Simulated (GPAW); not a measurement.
**CdSe (Cadmoselite): equation of state with PBE**

CdSe (Cadmoselite):

```
Cd Se
1.0
     4.30000    0.00000    0.00000
    -2.15000    3.72391    0.00000
     0.00000    0.00000    7.02000
Cd Se
2 2
Cartesian
  2.1500 1.2413 3.5100
  0.0000 2.4826 0.0000
  2.1500 1.2413 6.2127
  0.0000 2.4826 2.7027
```

- Program: GPAW 26.7.0
- Task: equation of state
- Functional: PBE
- Potentials or basis: PAW data sets generated in the run's folder for this functional
- Cutoff: 600 eV
- Basis: pw
- k mesh: 5 × 5 × 3
- Occupations: fermi-dirac, width 0.05 eV
- Spin: no spin polarisation
- Maxiter: 150
- Eos scales: [0.94, 0.96, 0.98, 1.0, 1.02, 1.04, 1.06]

- Equilibrium volume: 29.70 Å³/atom (rough: see the caveat)
- Bulk modulus at fixed shape and positions: 45 GPa (rough)

Energy against volume, from the lowest point:
| volume (Å³/atom) | energy (meV/atom) |
| --- | --- |
| 26.416 | 63.59 |
| 26.978 | 41.97 |
| 27.540 | 25.40 |
| 28.102 | 13.36 |
| 28.665 | 5.39 |
| 29.227 | 1.06 |
| 29.789 | 0.00 |

Run time: 2.7 min on 1 thread of Intel(R) Xeon(R) Platinum 8259CL CPU @ 2.50GHz (Skylake/Cascade Lake), on a shared host, peak memory 0.35 GiB.

Caveat: the minimum lies near or beyond the end of the volumes run; the cell was scaled at fixed shape and fractional positions, which overstates the stiffness of a crystal with free parameters, most of all of layers and chains.
